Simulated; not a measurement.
Sn: the effect of target pressure

Sn:

```
Sn
1.0
    -2.94014    2.94014    1.59930
     2.94014   -2.94014    1.59930
     2.94014    2.94014   -1.59930
Sn
2
Direct
  0.00000 0.00000 0.00000
  0.75000 0.25000 0.50000
```

Alike in all runs:

| Item | Value |
| --- | --- |
| Program | unnamed code |
| Task | relaxation of cell and atoms |
| Functional | PBEsol |
| Potentials or basis | built-in PAW |
| Cutoff | 420 eV (not typed: the program's choice for these potentials) |
| k mesh | 9 × 9 × 9 |
| Occupations | fermi-dirac, width 0.05 eV |
| Spin | no spin polarisation |

Each run relaxes the cell or the atoms first.

| target pressure | relaxed volume (Å³/atom) |
| --- | --- |
| 0 GPa | ? |
| 2 GPa | 26.00 |
| 5 GPa | 24.94 |
| 10 GPa | 23.58 |
| 20 GPa | 21.71 |
| 30 GPa | 20.39 |

What does the run with target pressure 0 GPa give?

Relaxed volume 26.89 Å³/atom.

Worked out: In Murnaghan's law V^(-B') rises as a straight line in P. The other rows fit best with B' = 4.1, V0 = 26.82 Å³/atom and B0 = 59 GPa, which gives 26.82 Å³/atom at 0 GPa, against the run's 26.89.

Caveats: the plane-wave basis is chosen anew once the cell has moved, so the energies of steps on either side of that aren't comparable; the PAW data sets come from PBE, with cores solved anew for the run's functional, which leaves a small shift of forces and pressure; the volume moved by over 15 % (some runs).

Cost: 6 timed runs behind this (PBEsol cell relaxation; inputs of 2 atoms) took 8.4 to 17 s of wall time each (median 10 s), on 2 threads of Intel Xeon 6975P-C (Granite Rapids). Launch command: `dft run input.yaml --threads 2 --pin off --max-ram 5632MiB --backend cpu --events-out ev --progress --plain --runs-dir out`. The hosts were shared with other jobs. The program was a development build.
